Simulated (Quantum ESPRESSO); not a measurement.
# CuPd under changes of volume

One of the cells (13.408 Å³/atom); the others are scaled copies at fixed shape and fractional positions:

```xyz
2
Lattice="1.3546 0.7821 4.2190 -1.3546 0.7821 4.2190 0.0000 -1.5641 4.2190" Properties=species:S:1:pos:R:3 pbc="T T T"
Pd    0.0000    0.0000    6.3284
Cu    0.0000    0.0000    0.0000
```

The cell comes from a database or a generator and needn't be the stable form of this composition.

* Program: Quantum ESPRESSO 7.5
* Functional: r2SCAN
* Potentials or basis: SG15 PBE 1.2
* Cutoff: 1197 eV
* Density cutoff: 4789 eV
* k mesh: 4 × 4 × 4
* Occupations: fermi-dirac, width 0.05 eV
* Spin: no spin polarisation

```tsv
volume (Å³/atom)	energy over the lowest point (meV/atom)	pressure (GPa)
12.604	25.48	10.9
12.872	?	?
13.140	2.23	2.8
13.408	0.00	-0.6
13.676	3.36	-3.8
13.945	11.77	-6.5
14.213	24.64	-9.0
```

What does the run at 12.872 Å³/atom give?

Energy over the lowest point 10.53 meV/atom; pressure 6.6 GPa.

Worked out: A Birch-Murnaghan fit of order 3 (a polynomial in V^(-2/3)) to the other rows has its minimum at 13.38 Å³/atom with B0 = V·E''(V) = 167 GPa and B' = 3.9 at fixed shape and positions, which overstates the stiffness. It gives 10.48 meV/atom at 12.872 Å³/atom, against the run's 10.53, and -dE/dV = 6.9 GPa, against 6.6.

Energies are extrapolated to zero smearing.

Caveats: all runs use coarse meshes; the potentials were made for another functional, which shifts forces and pressure.

Time and hardware: 7 timed runs behind this (r2SCAN single point; inputs of 2 atoms) needed 2.8 to 3.4 min of wall time each (median 3.2 min), on 2 MPI ranks of AMD EPYC 7R43 (Zen 3). Launch command: `OMP_NUM_THREADS=1 mpirun -n 2 pw.x -nk 2 -in pw.in > pw.out`. The hosts were shared with other jobs, which can slow a run.
